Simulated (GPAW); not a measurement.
Here is a GPAW 26.7.0 calculation.

run.py

```python
from ase.calculators.mixing import SumCalculator
from ase.filters import FrechetCellFilter
from ase.io import read, write
from ase.optimize import FIRE
from ase.units import GPa
from dftd4.ase import DFTD4
from gpaw import GPAW, PW

atoms = read('POSCAR')

calc = GPAW(mode=PW(600),
            xc='revPBE',
            kpts={'size': (8, 8, 8), 'gamma': True},
            occupations={'name': 'fermi-dirac', 'width': 0.05},
            nbands=18,
            convergence={'density': 1e-05, 'forces': 0.0001},
            maxiter=150,
            txt='gpaw.txt')
atoms.calc = SumCalculator([calc, DFTD4(method='revpbe')])
opt = FIRE(FrechetCellFilter(atoms, scalar_pressure=-2 * GPa), trajectory='relax.traj', logfile='-')
done = opt.run(fmax=0.02, steps=60)
calc.write('gs.gpw')
write('result.traj', atoms)
print('Converged:', done)
print('Cell:', atoms.cell.cellpar().round(4))
print('Volume:', round(atoms.get_volume(), 4))
print(atoms.get_scaled_positions().round(5))
```

File POSCAR:

```
HgS
1.0
    0.0000000000      2.7907650000      2.7907650000
    2.7907650000      0.0000000000      2.7907650000
    2.7907650000      2.7907650000      0.0000000000
Hg S
1 1
Direct
    0.0000000000      0.0000000000      0.0000000000
    0.5000000000      0.5000000000      0.5000000000
```

Potentials or basis: the program's PAW data sets (release 1.2.1) made for this functional, pw.

Launch:

```bash
$ OMP_NUM_THREADS=1 python run.py
```

Task: What does it give for the space group after relaxing (to 0.05 Å)?

Result: Fm-3m (No. 225).

Task: Predict the band gap on the k mesh.

Result: None (metal or under the smearing width).

Task: What does it give for the relaxed cell?

Result: a = 3.915 Å, b = 3.915 Å, c = 3.915 Å, α = 60.00°, β = 60.00°, γ = 60.00°.

Step by step:
```csv
step,energy change (eV),largest force (eV/Å),pressure (GPa),volume (Å³)
1,0.0000,0.0000,-3.45,43.47
2,-0.0027,0.0000,-3.28,43.34
3,-0.0073,0.0000,-2.95,43.10
4,-0.0126,0.0000,-2.48,42.78
5,-0.0175,0.0000,-1.93,42.42
```

Caveat: the real-space grid changes only in steps as the cell moves; pairwise dispersion overbinds metals, which lowers pressure and volume. The run has no spin-orbit coupling, so splittings on Hg are missing.

Timing: the revPBE+D4 cell relaxation behind this (2 atoms in its input) needed 1.9 min of wall time on one thread of Arm Neoverse V2. The host was shared with other jobs.
